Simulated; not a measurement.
## EuSe (Pm-3m): couplings from the magnetic force theorem

The geometry is a structure from the Materials Project, repeated to hold the magnetic orders, held fixed and not relaxed.

Settings: PBE, 8×8×4 k mesh, Fermi–Dirac smearing of 0.025 eV. PAW means the program on its default frozen-core files. Site moments are integrated in spheres about the atoms.

The input and its command:

```yaml
crystal:
  lattice:
    - [3.776022, 0.0, 0.0]
    - [0.0, 3.776022, 0.0]
    - [0.0, 0.0, 7.552044]
  atoms:
    - { symbol: Eu, position: [0.0, 0.0, 0.0], spin: 6.9 }
    - { symbol: Eu, position: [0.0, 0.0, 0.5], spin: -6.9 }
    - { symbol: Se, position: [0.5, 0.5, 0.25] }
    - { symbol: Se, position: [0.5, 0.5, 0.75] }
magnetization:
  spin_polarized: true
kpoints:
  mp_grid: { grid: [8, 8, 4] }
scf:
  occupations: { method: fermi_dirac, width: 0.025 }
  lower_state_search: "off"
hamiltonian:
  xc: pbe
  pseudopotentials: { kind: paw }
output:
  eigenvalues: false
  eigenstates:
    nscf_kmesh: { grid: [8, 8, 4] }
    top_band: c70
    exchange_couplings: { magnetic: [{ species: Eu }] }
```

Command: `dft run input.yaml --threads 2 --pin off --max-ram 6144MiB --backend cpu --events-out ev --progress --plain --runs-dir out`

Site moments (μB): Eu1 6.87, Eu2 -6.87, Se3 0.00, Se4 0.00. Cell moment 0.00 μB.

Couplings come from the force theorem (directions of the magnetic atoms constrained, all else relaxed) on a 8×8×4 mesh, with E = −Σ J e_i·e_j over ordered pairs of unit vectors, so positive J favours parallel moments.

```csv
pair,count,J PAW (meV)
"Eu1–Eu at 3.78 Å, set 1",4,+3.10
"Eu1–Eu at 3.78 Å, set 2",2,+2.96
"Eu1–Eu at 5.34 Å, set 1",4,+0.44
"Eu1–Eu at 5.34 Å, set 2",8,+0.42
Eu1–Eu at 6.54 Å,8,+0.46
"Eu1–Eu at 7.55 Å, set 1",4,+0.59
"Eu1–Eu at 7.55 Å, set 2",2,+0.65
"Eu1–Eu at 8.44 Å, set 1",8,+0.06
"Eu1–Eu at 8.44 Å, set 2",16,+0.11
"Eu1–Eu at 9.25 Å, set 1",8,+0.06
"Eu1–Eu at 9.25 Å, set 2",16,+0.03
"Eu1–Eu at 10.68 Å, set 1",4,-0.01
"Eu1–Eu at 10.68 Å, set 2",8,+0.04
```

Pairs at one distance with different couplings are listed as sets.

The program reports that this state isn't the lowest of its own couplings. The gain of the softest rotation is smaller than what its band sum leaves out of a whole turn, though, so more bands could change its sign.

The couplings come from one mesh, and their convergence in k wasn't tested.

Without U a semilocal functional puts the f levels too near the Fermi level, which can change moments and the order of magnetic states; site and cell moments are spin moments. The runs typed with the search for lower states off end where their start leads. Spin–orbit coupling is left out although heavy atoms are present. With open f shells a run can end in a state that isn't the lowest. The magnetic state is the one that this cell and start allow. It needn't be the compound's measured order, which may need a larger cell or be absent.

Cost: the run behind this (4 atoms in its input) took 4.6 min (wall time) on 2 threads of Arm Neoverse V2, with a peak memory of 1.8 GiB. The host was shared with other jobs. The program was a development build.
